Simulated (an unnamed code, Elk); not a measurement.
# unnamed-code LAPW against Elk on Bi

```
CELL_PARAMETERS angstrom
2.27300 1.31232 3.95400
-2.27300 1.31232 3.95400
0.00000 -2.62463 3.95400
ATOMIC_POSITIONS crystal
Bi 0.23389 0.23389 0.23389
Bi 0.76611 0.76611 0.76611
```

Atom numbers follow the list: Bi1, Bi2.

The cell is a measured one (Crystallography Open Database entry 9009658); the temperature and pressure of the measurement aren't taken into account, and nothing was relaxed.

No spin–orbit coupling, which matters for the heavy atoms here.

All numbers are computed: DFT, PBE, all-electron LAPW, scalar-relativistic (unnamed code); DFT, PBE, all-electron APW+lo, Dirac cores, scalar-relativistic bands (Elk 11.2.3 with local patches).

For LAPW: a Γ-centred 11×11×11 k mesh, Fermi–Dirac smearing of 0.03 eV, basis error target 0.25 meV/atom, no spin polarisation. Elk uses a Γ-centred 8×8×8 k mesh, Fermi–Dirac smearing of 0.0544 eV, R·Kmax = 8 on the mean sphere radius, lmax = 10.

Levels are in eV from the Fermi level of each run, named by the unnamed code's filling and matched by band index.

Task: Give the gap or its absence and band levels at some symmetry points as each program finds them.

Result: Gap: none at this level of theory (metallic, semimetallic, or a small gap that the functional closes).
| quantity | unnamed code | Elk | difference |
| --- | --- | --- | --- |
| third level below zero at H2 (0.760, 0.240, 0.500) | -4.042 | -4.074 | -0.032 |
| highest filled level at H2 (0.760, 0.240, 0.500) | -0.403 | -0.431 | -0.028 |
| lowest empty level at H2 (0.760, 0.240, 0.500) | 0.814 | 0.781 | -0.033 |
| third empty level at H2 (0.760, 0.240, 0.500) | 5.012 | 4.997 | -0.015 |
| third level below zero at L (0.500, 0.000, 0.000) | -1.164 | -1.196 | -0.032 |
| highest filled level at L (0.500, 0.000, 0.000) | -0.223 | -0.258 | -0.035 |
| lowest empty level at L (0.500, 0.000, 0.000) | 0.566 | 0.536 | -0.030 |
| third empty level at L (0.500, 0.000, 0.000) | 7.512 | 7.555 | +0.043 |
| third level below zero at Γ (0.000, 0.000, 0.000) | -1.445 | -1.478 | -0.033 |
| highest filled level at Γ (0.000, 0.000, 0.000) | -1.186 | -1.218 | -0.032 |
| lowest empty level at Γ (0.000, 0.000, 0.000) | 2.506 | 2.474 | -0.032 |
| third empty level at Γ (0.000, 0.000, 0.000) | 2.976 | 2.950 | -0.026 |

Task: How closely do the listed levels (all under 8 eV) agree, and where least?

Result: On average within 31 meV; the largest difference is 43 meV, for the third empty level at L (0.500, 0.000, 0.000). Mesh, smearing or basis can differ between the runs, so the differences give a measure of numerical error and don't rank the programs.

Wall-clock with 2 atoms in the input: unnamed code, 51 s on one thread (processor not recorded). Time covers all that its run computed. Some hosts were shared with other jobs. The unnamed code was a development build.
